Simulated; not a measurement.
## Electric field gradients in CdTe

```
CELL_PARAMETERS angstrom
4.63327 0.00000 0.00000
-2.31663 4.01253 0.00000
0.00000 0.00000 7.60243
ATOMIC_POSITIONS crystal
Cd 0.33333 0.66667 0.00036
Cd 0.66667 0.33333 0.50036
Te 0.33333 0.66667 0.37464
Te 0.66667 0.33333 0.87464
```

Atoms are numbered in the order listed.

The cell is the one relaxed in the Materials Project (mp-12779), not relaxed further here; entries there can be hypothetical.

Levels of theory: DFT, PBEsol, all-electron PAW with datasets made for the crystal, scalar-relativistic; DFT, PBEsol, PAW with the program's default frozen-core files, scalar-relativistic.

For the crystal-made all-electron datasets (AE datasets): a Γ-centred 8×8×4 k mesh, Fermi–Dirac smearing of 0.01 eV, cutoff 240 eV (chosen by the program for this cell), no spin polarisation. PAW takes a cutoff of 420 eV at this cell (files made with PBE, cores remade for this functional). The runs share mesh, smearing and spin set-up.

No spin–orbit coupling: at heavy atoms the gradients can be off by tens of per cent for that reason.

Vzz is the principal value of largest size of the traceless field-gradient tensor, in 10²¹ V/m², and η = (Vxx − Vyy)/Vzz with |Vzz| ≥ |Vyy| ≥ |Vxx|.

```tsv
site	site symmetry	Vzz (η), AE datasets	Vzz (η), PAW
Cd1	3m.	0.07 (η = 0.00)	0.07 (η = 0.00)
Te3	3m.	0.82 (η = 0.00)	0.83 (η = 0.00)
```

The Cartesian tensor at Te3 from AE datasets, in 10²¹ V/m²:

```
-0.41  0.00  0.00
 0.00 -0.41  0.00
 0.00  0.00  0.82
```

Time and hardware: of two timed runs behind this (inputs of 4 atoms), the shorter took 61 s of wall time and the longer 81 s, on one thread of Arm Neoverse V2. Launch command: `dft run input.yaml --threads 1 --pin off --max-ram 6144MiB --backend cpu --events-out ev --progress --plain --runs-dir out`. The hosts were shared, and the program was a development build.
